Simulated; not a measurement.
Which way does AgCl + CsI ⇌ AgI + CsCl run?

Plane-wave DFT with scalar-relativistic PAW potentials, cutoff 420 eV, Γ-centred meshes chosen by cell and gap, Gaussian smearing with energies taken to zero width. Every cell was relaxed (cell and atoms) in a run of its own, within the symmetry of its start. Functional: PBE.

Total energies hold large constants for each element; a whole number of eV per atom of each element is taken off below, which cancels in a balanced reaction.

| compound | lowest structure computed | structures tried | V (Å³/atom) | gap on mesh (eV) | E (eV per formula unit, common shift removed) |
| --- | --- | --- | --- | --- | --- |
| AgCl | P6_3mc | 10 | 27.83 | 1.31 | -0.9515 |
| CsI | Fm-3m | 5 | 60.58 | 3.87 | -2.8170 |
| AgI | F-43m | 4 | 36.40 | 1.34 | -0.0072 |
| CsCl | Fm-3m | 3 | 44.27 | 4.84 | -4.2292 |

**Question.** Work out the reaction energy at 0 K.

**Answer.** ΔE = E(AgI) + E(CsCl) − E(AgCl) − E(CsI) = -0.468 eV, or -45 kJ per mole of reaction (-117 meV/atom). The right side is lower: Ag takes I and Cs takes Cl. Pauling's electronegativities (Cs 0.79, Ag 1.93; Cl 3.16, I 2.66) would pair Cs with Cl, the most ionic bond; the result follows that. All four are computed as solids; where they are solids at ordinary conditions entropy changes little. A lower structure that wasn't tried would shift the value, and mixed crystals may lie lower than either side. This functional puts AgCl lowest in P6_3mc, which isn't its usual phase at room temperature. This functional puts CsI lowest in Fm-3m, which isn't its usual phase at room temperature. This functional puts CsCl lowest in Fm-3m, which isn't its usual phase at room temperature.

Spin-orbit coupling is left out, which matters for the bands of heavy elements. An odd mesh misses points on the zone edge, so a gap read on it can be too wide.

Cost: 4 timed runs behind this (PBE cell relaxation; inputs of 2 to 4 atoms) took 2.7 to 64 s of wall time each, on 1 to 2 threads of various Arm Neoverse and Intel Xeon processors (where recorded). Some hosts were shared, so the times are rough. The program was a development build.
